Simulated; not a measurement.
**V$_{3}$Pt (Pm-3m): electronic heat capacity and spin susceptibility from the density of states**

These are results of an electronic-structure code, DFT PBE, scalar-relativistic, plane waves, PAW, not measurements.

Cutoff 420 eV; k points 12×12×12 on the computed 4-atom cell (Γ-centred); Gaussian smearing, width 0.10 eV; no spin polarisation.

Relaxed cell: Pm-3m, a = 3.830 Å, b = 3.830 Å, c = 3.830 Å, α = 90.00°, β = 90.00°, γ = 90.00°, 4 atoms in the primitive cell. Whether it is the stable form of this composition wasn't checked.

The density of states at the Fermi level is 7.068 states/eV in the cell of 4 atoms (1 formula unit; both spins, tetrahedra on a 18×18×18 mesh).

Problem. What Sommerfeld coefficient and Pauli susceptibility does this give?

Solution. Per formula unit N(E_F) = 7.068 states/eV. γ = (π²/3) k_B² N(E_F) N_A = 2.357 mJ/(mol K²) per state/eV, so γ = 16.7 mJ/(mol K²), a mole of formula units. χ_P = μ_B² N(E_F) N_A = 3.23×10⁻⁵ emu/mol per state/eV gives 22.8×10⁻⁵ emu/mol. This is the bare band result: a measured γ of the same phase is as a rule larger by a factor 1 + λ from phonons and spin fluctuations, the spin part of χ is larger by the Stoner factor, and a measured χ also holds orbital and core terms. N(E_F) at one energy is sensitive to the mesh where the density of states has sharp peaks.

Spin-orbit coupling is left out, which matters for the bands of heavy elements.

A ferromagnetic start lost its moments in a first run, so spin was left out; other magnetic orders weren't tried.

The PBE single point behind this (4 atoms in its input) took 59 s of wall time on one thread (processor not recorded). The command was `dft run input.yaml --threads 1 --pin off --max-ram 2560MiB --backend cpu --events-out ev --progress --plain --runs-dir out`. The program was a development build.
